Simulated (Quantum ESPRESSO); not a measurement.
Crystal: LaP.

```xyz
2
Lattice="0.0000 3.0125 3.0125 3.0125 0.0000 3.0125 3.0125 3.0125 0.0000" Properties=species:S:1:pos:R:3 pbc="T T T"
La    0.0000    0.0000    0.0000
P     3.0125    3.0125    3.0125
```

Base run:

```yaml
Program: Quantum ESPRESSO 7.5
Functional: PBE
Potentials_or_basis: SG15 PBE 1.2
Cutoff: 952 eV
Density_cutoff: 3810 eV
k_mesh: 6 × 6 × 6
Occupations: fermi-dirac, width 0.05 eV
Spin: no spin polarisation
```

Its results: band gap on the k mesh none (metal or under the smearing width).

Question: The run is repeated on the same cell with these changes: functional from PBE to PBE0; q mesh for exact exchange from none to 6 × 6 × 6. What comes out?

Answer: Band gap on the k mesh 0.67 eV, indirect (least direct gap 1.04 eV).

Caveats: spin-orbit coupling is left out, which moves the levels of the heavy elements (some runs).

A k mesh can miss the band edges.

Time and hardware: of two timed runs behind this (inputs of 2 atoms), the shorter needed 7 s of wall time and the longer 6.2 min, on 4 MPI ranks of Arm Neoverse V2 or Intel Xeon Platinum 8559C (Emerald Rapids). The hosts were shared with other jobs, which can slow a run.
